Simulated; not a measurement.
## Ga2Se3 (Cc), a sublattice moved along a line

Level of theory: DFT PBE, scalar-relativistic, plane waves, PAW. Cutoff 420 eV, Γ-centred 6×6×4 k-points, Gaussian smearing of 0.05 eV. No spin polarisation. Energies are free energies at this smearing, counted from the undisturbed cell; pressure is positive in compression.

The starting cell (relaxed at this level; it needn't be the usual structure):

```xyz
10
Lattice="3.4030 -5.9911 -0.0114 3.4030 5.9911 -0.0114 -2.1383 0.0000 6.4208" Properties=species:S:1:pos:R:3 pbc="T T T"
Ga    1.0604    3.0037    6.3766
Ga    2.1296   -3.0037    3.1662
Ga    1.2731   -1.0232    6.4020
Ga    2.3423    1.0232    3.1916
Se    2.1934   -3.0879    0.6837
Se    1.1242    3.0879    3.8941
Se    2.0535    0.9305    0.7197
Se    0.9843   -0.9305    3.9301
Se    5.6070   -1.0352    0.8647
Se    4.5379    1.0352    4.0751
```

Every Se atom is moved by x along the Cartesian unit vector (0.291, -0.503, -0.813); the cell and all other atoms stay fixed.

(x (Å), ΔE (meV/cell)): (-0.5000, 3583.6), (-0.3750, 1948.2), (-0.2500, 846.5), (0.0000, 0.0), (0.1250, 212.1), (0.3750, 2061.2), (0.5000, 3874.3)

Cost: 7 runs of about 21 core-minutes in all, on Intel Xeon Processor @ 2.70GHz (shared hosts).